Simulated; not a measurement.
## SnS2: an elastic constant from a strain scan

The calculation used DFT PBE+D3(BJ), scalar-relativistic, plane waves, PAW. The runs took a 420 eV cutoff, a Γ-centred 12×12×6 mesh and Gaussian smearing (0.05 eV). No spin polarisation. Energies are free energies at this smearing, counted from the undisturbed cell; pressure is positive in compression.

Zero of the scan (relaxed at this level):

```yaml
crystal:
  lattice:
    - [3.66974, 0.00000, 0.00000]
    - [-1.83487, 3.17809, 0.00000]
    - [0.00000, 0.00000, 5.79992]
  atoms:
    - { symbol: Sn, position: [0.00000, 0.00000, 0.00000] }
    - { symbol: S, position: [0.66667, 0.33333, 0.25486] }
    - { symbol: S, position: [0.33333, 0.66667, 0.74514] }
```

The cell is strained by ε times the Voigt pattern (0, 1, 0, 0, 0, 0) (xx, yy, zz, yz, xz, xy; engineering shear) with fractional coordinates fixed. The cell holds 3 atoms in V0 = 67.64 Å³. The stress column is τ = (1/V0) dE/dε, got from the stress tensor σ (compression positive) at each point as −det(1 + εP) σ : P(1 + εP)⁻¹, with P the pattern as a tensor.

```
      ε  ΔE (meV/atom)  τ (GPa)
-0.0200          4.198   -3.056
-0.0100          1.024   -1.474
 0.0000          0.000    0.007
 0.0050          0.256    0.711
 0.0150          2.210    2.052
 0.0200              ?        ?
```

**Question.** Which combination of elastic constants does this scan measure, and how large is it?

**Answer.** For small ε, τ = τ0 + Kε with K = pᵀCp, which for this pattern is C22 in the Cartesian frame shown. The parabola through τ at ε = -0.0100, 0 and 0.0050 has slope K = 143 GPa at zero. The energies per cell, E = NΔE, of the same two points give K = 2[E(ε₊)/ε₊ − E(ε₋)/ε₋]/[(ε₊ − ε₋)V0] = 145 GPa, in agreement. These are clamped-ion values.

**Question.** Predict the withheld row at ε = 0.0200 from the harmonic law, and compare.

**Answer.** ΔE = V0(τ0 ε + Kε²/2)/N = 4.053 meV/atom and τ = 2.87 GPa. The calculation gives 3.879 meV/atom and 2.69 GPa, a miss of 4.3 % of the harmonic energy, so the harmonic law still holds here.

Forces appear on the atoms along this scan, and letting them relax would lower the energy and soften the response.

Cost: 6 runs of about 1.3 core-minutes in all, on Intel Xeon Platinum 8259CL (Skylake/Cascade Lake) (shared hosts).